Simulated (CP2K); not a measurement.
Crystal: TaP.

```
Ta P
1.0
     6.16650    0.00000    0.00000
     4.37365    4.34706    0.00000
    -5.27008   -2.17353    2.35113
Ta P
2 2
Direct
  0.74958 0.74958 0.00000
  0.49958 0.99958 0.50000
  0.16642 0.16642 0.00000
  0.91642 0.41642 0.50000
```

The cell is a database's computed one.

- Program: CP2K 2026.2
- Task: single point
- Functional: PBE
- Potentials or basis: POTENTIAL_UZH Ta GTH-PBE-q13, P GTH-PBE-q5; TZVP-MOLOPT-PBE-GTH basis
- Density cutoff: 6123 eV
- k mesh: 11 × 11 × 11
- Occupations: fermi-dirac, width 0.05 eV
- Spin: no spin polarisation

On this cell: pressure 0.7 GPa; largest force 0.012 eV/Å; band gap on the k mesh none (metal or under the smearing width).

The same run follows on a disturbed copy (atoms moved at random, drawn with an rms of 0.05 Å):

```xyz
4
Lattice="6.1665 0.0000 0.0000 4.3737 4.3471 0.0000 -5.2701 -2.1735 2.3511" Properties=species:S:1:pos:R:3 pbc="T T T"
Ta    7.8905    3.3093    0.0031
Ta    4.8357    3.2771    1.1740
P     1.7321    0.7332   -0.0054
P     4.8172    0.7260    1.1313
```

Q: What changes?

A: The energy (extrapolated to zero smearing) moves by +10.8 meV/atom; pressure 1.1 GPa; largest force 0.821 eV/Å; band gap on the k mesh none (metal or under the smearing width).

Forces on the atoms (eV/Å):
```
Ta  -0.069 -0.702 -0.328
Ta  -0.638 -0.096 -0.362
P    0.341  0.397  0.074
P    0.367  0.401  0.616
```

Stress tensor (GPa, compression positive):
```
1.66 0.58 0.46
0.58 0.93 0.02
0.46 0.02 0.73
```

Caveats: the basis of atomic orbitals isn't converged, which shifts pressures, moduli and gaps.

Time and hardware: of two timed runs behind this (PBE single point; inputs of 4 atoms), the shorter needed 4.4 min of wall time and the longer 6.7 min, on one thread of AMD EPYC 9R14 (Zen 4). Launch command: `OMP_NUM_THREADS=1 cp2k.psmp -i tap_scf.inp -o tap_scf.out`. The hosts were shared with other jobs, which can slow a run.
